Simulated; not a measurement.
Relaxation of ScB2

All numbers below come from an electronic-structure code, DFT PBEsol, scalar-relativistic, plane waves, PAW. Run with 420 eV cutoff, 18×18×16 k-mesh, Gaussian smearing of 0.10 eV, no spin polarisation.

What was changed: biaxial strain in the a-b plane, c and atoms relaxed: -3.0 %.

Command:

```bash
dft run input.yaml --threads 1 --pin off --max-ram 2560MiB --backend cpu --events-out ev --progress --plain --runs-dir out
```

Input:

```yaml
crystal:
  lattice:
    - [3.0322383274, 0.0, 0.0]
    - [-1.5161191637, 2.6259954218, 0.0]
    - [0.0, 0.0, 3.5463958709]
  atoms:
    - { symbol: Sc, position: [0.0, 0.0, 0.0] }
    - { symbol: B, position: [0.3333333333, 0.6666666667, 0.5] }
    - { symbol: B, position: [0.6666666667, 0.3333333333, 0.5] }
basis:
  ecutwfc: 420
kpoints:
  mp_grid: { grid: [18, 18, 16] }
hamiltonian:
  xc: pbesol
scf:
  occupations: { method: gaussian, width: 0.1 }
output:
  forces: true
  stress: true
  eigenvalues: true
relax:
  adjacent_minimum: "off"
  f_tol: 0.008
  max_steps: 40
  cell: { stress_tol: 0.015, fix: [a, b, gamma] }
```

F is the free energy. Steps run on the plane waves of an earlier cell, but the last one, and at times one on the way, on a freshly chosen basis, so a repeated geometry can differ a little in energy. The held parts of the cell keep their stress, so P needn't end at zero.

Steps:

```tsv
step	F − F(1) (eV)	largest force component (eV/Å)	V (Å³/atom)	P (GPa)
1	0.0000	0.000	9.413	10.74
2	-0.0011	0.000	9.350	12.15
3	-0.0011	0.000	9.366	11.79
4	-0.0010	0.000	9.366	11.78
5	-0.0010	0.000	9.365	11.79
6	-0.0010	0.000	9.365	11.79
```

Relaxed structure:

```yaml
crystal:
  lattice:
    - [3.03224, 0.00000, 0.00000]
    - [-1.51612, 2.62600, 0.00000]
    - [0.00000, 0.00000, 3.52842]
  atoms:
    - { symbol: Sc, position: [0.00000, 0.00000, 0.00000] }
    - { symbol: B, position: [0.33333, 0.66667, 0.50000] }
    - { symbol: B, position: [0.66667, 0.33333, 0.50000] }
```

The structure is hexagonal, space group P6/mmm (No. 191). Conventional cell: a = 3.032 Å, b = 3.032 Å, c = 3.528 Å, α = 90.00°, β = 90.00°, γ = 120.00°. Sc (site symmetry 6/mmm) has 12 B at 2.49 Å as nearest neighbours. B (site symmetry -6m2) is surrounded by 3 B at 1.75 Å.

The run converged. Time: 25 s on 1 thread of Intel(R) Xeon(R) 6975P-C (Granite Rapids), with other jobs on the host, peak memory 0.49 GiB.